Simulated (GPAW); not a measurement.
Runs of GPAW 26.7.0 on MgS (Niningerite). Symmetry: Fm-3m, No. 225, cubic system. The conventional cell has a = 5.203 Å, b = 5.203 Å, c = 5.203 Å, α = 90.00°, β = 90.00°, γ = 90.00°. S (site symmetry m-3m) is surrounded by 6 Mg at 2.60 Å. Mg (site symmetry m-3m) has 6 S at 2.60 Å as nearest neighbours. 

```csv
task,level,potentials or basis,cell,k mesh,cutoff (eV),maxiter,optimizer,fmax,max steps,convergence,gap on the mesh (eV),pressure (GPa)
relaxation of cell and atoms,PBEsol,"PAW data sets generated in the run's folder for this functional, pw",relaxed,9 × 9 × 9,800,150,BFGS,0.02 eV/Å,60,density=1e-05 forces=0.0001,(b),0.0
single point,PBE0,"GPAW PAW data sets (gpaw-data 1.2.1), pw",as given,6 × 6 × 6,600,60,-,-,-,-,(a),-
single point,PBE,"GPAW PAW data sets (gpaw-data 1.2.1), pw",as given,7 × 7 × 7,650,120,-,-,-,default,3.01,1.0
band structure,r2SCAN,"GPAW PAW data sets (gpaw-data 1.2.1), pw",as given,9 × 9 × 9,800,150,-,-,-,-,3.62,0.1
```

Alike in all rows: no spin polarisation; smearing fermi-dirac 0.05 eV.

Problem. Fill in the values left out.

Solution. (a) 4.53; (b) 2.87.

Caveats: an odd mesh through Γ misses points on the zone boundary, where band edges often lie (some runs); the PAW data sets were made with another functional, which shifts forces and pressure a little (some runs); the real-space grid changes only in steps as the cell moves (some runs); the cutoff is short for stress and forces, so pressures can be off by a GPa or more (some runs); the mesh misses the band edges, which the band path finds closer together (some runs).

Wall-clock times with 2 atoms in the input: PBE single point, 11 s on one thread; PBEsol cell relaxation, 39 s on one thread; r2SCAN band structure, 5.7 min on one thread; PBE0 single point, 27 min on 8 MPI ranks. They ran on various Arm Neoverse processors. Each time covers all that its run computed. The hosts were shared, so the times are rough.
